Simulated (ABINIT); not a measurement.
# RbBr (Fm-3m) in ABINIT: equation of state

How stiff is RbBr in PBE, and what volume does it want? The cell is scaled to several volumes.

Program: ABINIT 10.8.3 (patched build). These are calculated values, not measurements. Logs are shortened: lines on timing, memory, paths and dates and some standing lists are left out, and cuts for length are marked. The log counts tension as positive stress, the text compression.

### Step 1. Starting point

Symmetry: Fm-3m, No. 225, cubic system. Conventional cell: a = 6.854 Å, b = 6.854 Å, c = 6.854 Å, α = 90.00°, β = 90.00°, γ = 90.00°. Rb (site symmetry m-3m) has 6 Br at 3.43 Å as nearest neighbours. Br (site symmetry m-3m) is surrounded by 6 Rb at 3.43 Å.

### Step 2. Equation of state, PBE

Contents of run.abi:

```
# Datasets: one volume each
ndtset 7
getwfk -1
scalecart1 3*0.9795861087
scalecart2 3*0.9864848297
scalecart3 3*0.9932883884
scalecart4 3*1.0000000000
scalecart5 3*1.0066227096
scalecart6 3*1.0131594038
scalecart7 3*1.0196128224

# Pseudopotentials
pp_dirpath "./"
pseudos "Rb.GGA_PBE-JTH.xml, Br.GGA_PBE-JTH.xml"

# Structure
acell 3*1.0
rprim
     0.0000000000     6.4760914291     6.4760914291
     6.4760914291     0.0000000000     6.4760914291
     6.4760914291     6.4760914291     0.0000000000
ntypat 2
znucl 37 35
natom 2
typat 1 2
xred
     0.0000000000     0.0000000000     0.0000000000
     0.5000000000     0.5000000000     0.5000000000

# Plane-wave basis
ecut 435.382180 eV
pawecutdg 32.0

# k points
kptopt 1
ngkpt 7 7 7
nshiftk 1
shiftk 0.0 0.0 0.0

# Exchange and correlation
ixc 11

# Bands and occupations
nband 12
occopt 3
tsmear 0.05 eV

# SCF cycle
nstep 100
tolvrs 1.0e-9

# Output
iomode 3
prtwf 1
prtden 0
prteig 0
prtebands 0
enunit 1
```

Potentials or basis: JTH PAW PBE v2.0.

Command:

```bash
$ abinit run.abi > log 2>&1
```

run.abo:

```text
.Version 10.8.3 of ABINIT
 DATASET    1 : space group Fm -3 m (#225); Bravais cF (face-center cubic)
================================================================================
 Values of the parameters that define the memory need for DATASET  1.
     intxc =       0    ionmov =       0      iscf =      17    lmnmax =      13
     lnmax =       5     mgfft =      36  mpssoang =       3    mqgrid =    3001
     natom =       2  nloc_mem =       2    nspden =       1   nspinor =       1
    nsppol =       1      nsym =      48    n1xccc =       1    ntypat =       2
    occopt =       3   xclevel =       2
       mpw =        1584          nfft =       46656          nkpt =          20
 PAW method is used; the additional fine FFT grid is defined by:
   mgfftf=        48    nfftf =    110592
================================================================================
================================================================================
[... 71 lines left out ...]
 DATASET    7 : space group Fm -3 m (#225); Bravais cF (face-center cubic)
================================================================================
 Values of the parameters that define the memory need for DATASET  7.
     intxc =       0    ionmov =       0      iscf =      17    lmnmax =      13
     lnmax =       5     mgfft =      36  mpssoang =       3    mqgrid =    3001
     natom =       2  nloc_mem =       2    nspden =       1   nspinor =       1
    nsppol =       1      nsym =      48    n1xccc =       1    ntypat =       2
    occopt =       3   xclevel =       2
       mpw =        1788          nfft =       46656          nkpt =          20
 PAW method is used; the additional fine FFT grid is defined by:
   mgfftf=        48    nfftf =    110592
================================================================================
================================================================================

--------------------------------------------------------------------------------
------------- Echo of variables that govern the present computation ------------
--------------------------------------------------------------------------------
 -outvars: echo values of preprocessed input variables --------
            acell      1.0000000000E+00  1.0000000000E+00  1.0000000000E+00 Bohr
              amu      8.54678000E+01  7.99040000E+01
             ecut      1.60000000E+01 Hartree
           enunit           1
           getwfk          -1
              ixc          11
           jdtset        1    2    3    4    5    6    7
         kptrlatt        7    0    0      0    7    0      0    0    7
          kptrlen1     6.28012990E+01
          kptrlen2     6.32435763E+01
          kptrlen3     6.36797527E+01
          kptrlen4     6.41100343E+01
          kptrlen5     6.45346165E+01
          kptrlen6     6.49536841E+01
          kptrlen7     6.53674130E+01
            natom           2
            nband          12
           ndtset           7
            ngfft          36      36      36
          ngfftdg          48      48      48
             nkpt          20
            nstep         100
             nsym          48
           ntypat           2
           occopt           3
        pawecutdg      3.20000000E+01 Hartree
         pawxcdev           0
           prtden           0
        prtebands           0
           prteig           0
            rprim1     0.0000000000E+00  6.3438892026E+00  6.3438892026E+00
                       6.3438892026E+00  0.0000000000E+00  6.3438892026E+00
                       6.3438892026E+00  6.3438892026E+00  0.0000000000E+00
            rprim2     0.0000000000E+00  6.3885659506E+00  6.3885659506E+00
                       6.3885659506E+00  0.0000000000E+00  6.3885659506E+00
                       6.3885659506E+00  6.3885659506E+00  0.0000000000E+00
            rprim3     0.0000000000E+00  6.4326264187E+00  6.4326264187E+00
                       6.4326264187E+00  0.0000000000E+00  6.4326264187E+00
                       6.4326264187E+00  6.4326264187E+00  0.0000000000E+00
            rprim4     0.0000000000E+00  6.4760914291E+00  6.4760914291E+00
                       6.4760914291E+00  0.0000000000E+00  6.4760914291E+00
                       6.4760914291E+00  6.4760914291E+00  0.0000000000E+00
            rprim5     0.0000000000E+00  6.5189807020E+00  6.5189807020E+00
                       6.5189807020E+00  0.0000000000E+00  6.5189807020E+00
                       6.5189807020E+00  6.5189807020E+00  0.0000000000E+00
            rprim6     0.0000000000E+00  6.5613129313E+00  6.5613129313E+00
                       6.5613129313E+00  0.0000000000E+00  6.5613129313E+00
                       6.5613129313E+00  6.5613129313E+00  0.0000000000E+00
            rprim7     0.0000000000E+00  6.6031058601E+00  6.6031058601E+00
                       6.6031058601E+00  0.0000000000E+00  6.6031058601E+00
                       6.6031058601E+00  6.6031058601E+00  0.0000000000E+00
          spgroup         225
           tolvrs      1.00000000E-09
           tsmear      1.83746611E-03 Hartree
            typat      1  2
           useylm           1
           xangst1     0.0000000000E+00  0.0000000000E+00  0.0000000000E+00
                       3.3570415922E+00  3.3570415922E+00  3.3570415922E+00
           xangst2     0.0000000000E+00  0.0000000000E+00  0.0000000000E+00
                       3.3806835091E+00  3.3806835091E+00  3.3806835091E+00
           xangst3     0.0000000000E+00  0.0000000000E+00  0.0000000000E+00
                       3.4039993047E+00  3.4039993047E+00  3.4039993047E+00
           xangst4     0.0000000000E+00  0.0000000000E+00  0.0000000000E+00
                       3.4269999977E+00  3.4269999977E+00  3.4269999977E+00
           xangst5     0.0000000000E+00  0.0000000000E+00  0.0000000000E+00
                       3.4496960235E+00  3.4496960235E+00  3.4496960235E+00
           xangst6     0.0000000000E+00  0.0000000000E+00  0.0000000000E+00
                       3.4720972745E+00  3.4720972745E+00  3.4720972745E+00
           xangst7     0.0000000000E+00  0.0000000000E+00  0.0000000000E+00
                       3.4942131400E+00  3.4942131400E+00  3.4942131400E+00
            xcart1     0.0000000000E+00  0.0000000000E+00  0.0000000000E+00
                       6.3438892026E+00  6.3438892026E+00  6.3438892026E+00
            xcart2     0.0000000000E+00  0.0000000000E+00  0.0000000000E+00
                       6.3885659506E+00  6.3885659506E+00  6.3885659506E+00
            xcart3     0.0000000000E+00  0.0000000000E+00  0.0000000000E+00
                       6.4326264187E+00  6.4326264187E+00  6.4326264187E+00
            xcart4     0.0000000000E+00  0.0000000000E+00  0.0000000000E+00
                       6.4760914291E+00  6.4760914291E+00  6.4760914291E+00
            xcart5     0.0000000000E+00  0.0000000000E+00  0.0000000000E+00
                       6.5189807020E+00  6.5189807020E+00  6.5189807020E+00
            xcart6     0.0000000000E+00  0.0000000000E+00  0.0000000000E+00
                       6.5613129313E+00  6.5613129313E+00  6.5613129313E+00
            xcart7     0.0000000000E+00  0.0000000000E+00  0.0000000000E+00
                       6.6031058601E+00  6.6031058601E+00  6.6031058601E+00
             xred      0.0000000000E+00  0.0000000000E+00  0.0000000000E+00
                       5.0000000000E-01  5.0000000000E-01  5.0000000000E-01
            znucl       37.00000   35.00000

================================================================================

 chkinp: Checking input parameters for consistency, jdtset=   1.

 chkinp: Checking input parameters for consistency, jdtset=   2.
[... 35 lines left out ...]
 getcut: wavevector=  0.0000  0.0000  0.0000  ngfft=  36  36  36
         ecut(hartree)=     16.000   => boxcut(ratio)=   2.22847

 getcut : COMMENT -
  Note that boxcut > 2.2 ; recall that boxcut=Gcut(box)/Gcut(sphere) = 2
  is sufficient for exact treatment of convolution.
  Such a large boxcut is a waste : you could raise ecut
  e.g. ecut=   19.864315 Hartrees makes boxcut=2

 Fine grid specifications (used for densities):

 getcut: wavevector=  0.0000  0.0000  0.0000  ngfft=  48  48  48
         ecut(hartree)=     32.000   => boxcut(ratio)=   2.10102

--- Pseudopotential description ------------------------------------------------
- pspini: atom type   1  psp file is ./Rb.GGA_PBE-JTH.xml
 Pseudopotential format is: paw10
 basis_size (lnmax)=  5 (lmn_size= 13), orbitals=   0   0   1   1   2
 Spheres core radius: rc_sph= 2.31324876
 Shapefunction is BESSEL type: shapef(r,l)=aa(1,l)*jl(q(1,l)*r)+aa(2,l)*jl(q(2,l)*r)
 Radius for shape functions =  1.75956284
 Compensation charge density is not taken into account in XC energy/potential

- pspini: atom type   2  psp file is ./Br.GGA_PBE-JTH.xml
 Pseudopotential format is: paw10
 basis_size (lnmax)=  4 (lmn_size=  8), orbitals=   0   0   1   1
 Spheres core radius: rc_sph= 2.20918964
 Shapefunction is BESSEL type: shapef(r,l)=aa(1,l)*jl(q(1,l)*r)+aa(2,l)*jl(q(2,l)*r)
 Radius for shape functions =  2.00422552
 Compensation charge density is not taken into account in XC energy/potential

   1.27415870E+03                                ecore*ucvol(ha*bohr**3)
--------------------------------------------------------------------------------

================================================================================

--- !BeginCycle
iteration_state: {dtset: 1, }
solver: {iscf: 17, nstep: 100, nline: 4, wfoptalg: 10, }
tolerances: {tolvrs: 1.00E-09, }
...
[... 163 lines left out ...]
 getcut: wavevector=  0.0000  0.0000  0.0000  ngfft=  36  36  36
         ecut(hartree)=     16.000   => boxcut(ratio)=   2.21289

 getcut : COMMENT -
  Note that boxcut > 2.2 ; recall that boxcut=Gcut(box)/Gcut(sphere) = 2
  is sufficient for exact treatment of convolution.
  Such a large boxcut is a waste : you could raise ecut
  e.g. ecut=   19.587454 Hartrees makes boxcut=2

 Fine grid specifications (used for densities):

 getcut: wavevector=  0.0000  0.0000  0.0000  ngfft=  48  48  48
         ecut(hartree)=     32.000   => boxcut(ratio)=   2.08633
--------------------------------------------------------------------------------
[... 1049 lines left out ...]
-Cartesian components of stress tensor (GPa)         [Pressure=  2.2590E-01 GPa]
- sigma(1 1)= -2.25898226E-01  sigma(3 2)=  0.00000000E+00
- sigma(2 2)= -2.25898226E-01  sigma(3 1)=  0.00000000E+00
- sigma(3 3)= -2.25898226E-01  sigma(2 1)=  0.00000000E+00

== END DATASET(S) ==============================================================
================================================================================

 -outvars: echo values of variables after computation  --------
            acell      1.0000000000E+00  1.0000000000E+00  1.0000000000E+00 Bohr
           etotal1    -3.8110007126E+01
           etotal2    -3.8110778367E+01
           etotal3    -3.8111397218E+01
           etotal4    -3.8111879459E+01
           etotal5    -3.8112234859E+01
           etotal6    -3.8112481440E+01
           etotal7    -3.8112609733E+01
            fcart1    -0.0000000000E+00 -0.0000000000E+00 -0.0000000000E+00
                      -0.0000000000E+00 -0.0000000000E+00 -0.0000000000E+00
            fcart2    -0.0000000000E+00 -0.0000000000E+00 -0.0000000000E+00
                      -0.0000000000E+00 -0.0000000000E+00 -0.0000000000E+00
            fcart3    -0.0000000000E+00 -0.0000000000E+00 -0.0000000000E+00
                      -0.0000000000E+00 -0.0000000000E+00 -0.0000000000E+00
            fcart4    -0.0000000000E+00 -0.0000000000E+00 -0.0000000000E+00
                      -0.0000000000E+00 -0.0000000000E+00 -0.0000000000E+00
            fcart5    -0.0000000000E+00 -0.0000000000E+00 -0.0000000000E+00
                      -0.0000000000E+00 -0.0000000000E+00 -0.0000000000E+00
[... 38 lines left out ...]
                       0.0000000000E+00  0.0000000000E+00  0.0000000000E+00
           xangst1     0.0000000000E+00  0.0000000000E+00  0.0000000000E+00
                       3.3570415922E+00  3.3570415922E+00  3.3570415922E+00
           xangst2     0.0000000000E+00  0.0000000000E+00  0.0000000000E+00
                       3.3806835091E+00  3.3806835091E+00  3.3806835091E+00
           xangst3     0.0000000000E+00  0.0000000000E+00  0.0000000000E+00
                       3.4039993047E+00  3.4039993047E+00  3.4039993047E+00
           xangst4     0.0000000000E+00  0.0000000000E+00  0.0000000000E+00
                       3.4269999977E+00  3.4269999977E+00  3.4269999977E+00
           xangst5     0.0000000000E+00  0.0000000000E+00  0.0000000000E+00
                       3.4496960235E+00  3.4496960235E+00  3.4496960235E+00
           xangst6     0.0000000000E+00  0.0000000000E+00  0.0000000000E+00
                       3.4720972745E+00  3.4720972745E+00  3.4720972745E+00
           xangst7     0.0000000000E+00  0.0000000000E+00  0.0000000000E+00
                       3.4942131400E+00  3.4942131400E+00  3.4942131400E+00
             xred      0.0000000000E+00  0.0000000000E+00  0.0000000000E+00
                       5.0000000000E-01  5.0000000000E-01  5.0000000000E-01
 Calculation completed.
```

Run time: 86 s. Hardware: 1 thread of Intel Xeon Platinum 8488C (Sapphire Rapids), shared host; peak memory 0.15 GiB.

Results:

```yaml
Equilibrium_volume: "43.36 Å³/atom (rough: see the caveat)"
Bulk_modulus: 13.4 GPa (rough)
```

Energy against volume, from the lowest point:
| volume (Å³/atom) | energy (meV/atom) |
| --- | --- |
| 37.833 | 35.41 |
| 38.638 | 24.92 |
| 39.443 | 16.50 |
| 40.248 | 9.94 |
| 41.053 | 5.10 |
| 41.858 | 1.75 |
| 42.663 | 0.00 |

Caveat: pressures at fixed basis lie under the slope of the energies; the minimum lies near or beyond the end of the volumes run.
